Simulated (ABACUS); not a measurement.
Wanted: the native input for an ABACUS 3.10.1 run.

- Task: band structure
- Functional: PBE
- Potentials or basis: PseudoDojo NC SR 0.5 PBE standard
- Cutoff: 1361 eV
- Density cutoff: 5442 eV
- Basis: TZDP LCAO (the cutoffs set its grid)
- Occupations: fermi-dirac, width 0.05 eV
- Spin: no spin polarisation
- Orbital files: Hf Hf_confined-atom_8au_4s3p3d1f.orb, S S_confined-atom_7au_3s3p2d1f.orb
- Radial cutoff of the potentials (pseudo_rcut): 10 bohr
- Density: read from an earlier self-consistent run
- Path: G-M-K-G-A-L-H-A, L-M, K-H
- Points for each segment of the path: 10
- SCF threshold on the density: 1e-07
- Max SCF steps: 100
- Eigensolver: genelpa
- Mixing: broyden
- Mixing share: 0.7
- Symmetry key: -1
- Bands: 22

The system is HfS2.

```
Hf S
1.0
     3.63966    0.00000    0.00000
    -1.81983    3.15204    0.00000
     0.00000    0.00000    6.05556
Hf S
1 2
Direct
  0.00000 0.00000 0.00000
  0.33333 0.66667 0.23605
  0.66667 0.33333 0.76395
```

The cell is a database's computed one.

One way to write it, as run:

INPUT

```
INPUT_PARAMETERS
suffix              HfS2
calculation         nscf
basis_type          lcao
pseudo_dir          ./
orbital_dir         ./
symmetry            -1
dft_functional      pbe
ecutwfc             100.0
pseudo_rcut         10
nspin               1
nbands              22
ks_solver           genelpa
smearing_method     fd
smearing_sigma      0.00367493
scf_thr             1e-07
scf_nmax            100
mixing_type         broyden
mixing_beta         0.7
init_chg            file
out_band            1
```

STRU

```
ATOMIC_SPECIES
Hf 178.4900 Hf.upf
S 32.0600 S.upf

NUMERICAL_ORBITAL
Hf_confined-atom_8au_4s3p3d1f.orb
S_confined-atom_7au_3s3p2d1f.orb

LATTICE_CONSTANT
1.8897261246

LATTICE_VECTORS
3.6396641800 0.0000000000 0.0000000000
-1.8198320900 3.1520416411 0.0000000000
0.0000000000 0.0000000000 6.0555624700

ATOMIC_POSITIONS
Direct

Hf
0.0
1
0.0000000000 0.0000000000 0.0000000000 1 1 1

S
0.0
2
0.3333333333 0.6666666667 0.2360479500 1 1 1
0.6666666667 0.3333333333 0.7639520500 1 1 1
```

KPT

```
K_POINTS
12
Line
0.00000000 0.00000000 0.00000000 10 // G
0.50000000 0.00000000 0.00000000 10 // M
0.33333333 0.33333333 0.00000000 10 // K
0.00000000 0.00000000 0.00000000 10 // G
0.00000000 0.00000000 0.50000000 10 // A
0.50000000 0.00000000 0.50000000 10 // L
0.33333333 0.33333333 0.50000000 10 // H
0.00000000 0.00000000 0.50000000 1 // A
0.50000000 0.00000000 0.50000000 10 // L
0.50000000 0.00000000 0.00000000 1 // M
0.33333333 0.33333333 0.00000000 10 // K
0.33333333 0.33333333 0.50000000 1 // H
```

Potentials or basis: PseudoDojo NC SR 0.5 PBE standard, TZDP LCAO (the cutoffs set its grid).

Command:

```bash
$ OMP_NUM_THREADS=1 mpirun -np 4 abacus > log
```

It gave:

```
Band gap along the path : 1.18 eV, indirect (least direct gap 1.99 eV)
```

Caveat: the atomic orbitals were generated for these runs and aren't a published set; the density is read from an earlier self-consistent run, whose mesh may be coarse; spin-orbit coupling is left out, which moves the levels of the heavy elements; the basis of atomic orbitals isn't converged, which shifts pressures, moduli and gaps.

Run time: 1.6 s on 4 MPI ranks on Intel(R) Xeon(R) Platinum 8488C (Sapphire Rapids), with other jobs on the host, peak memory 0.56 GiB a rank.
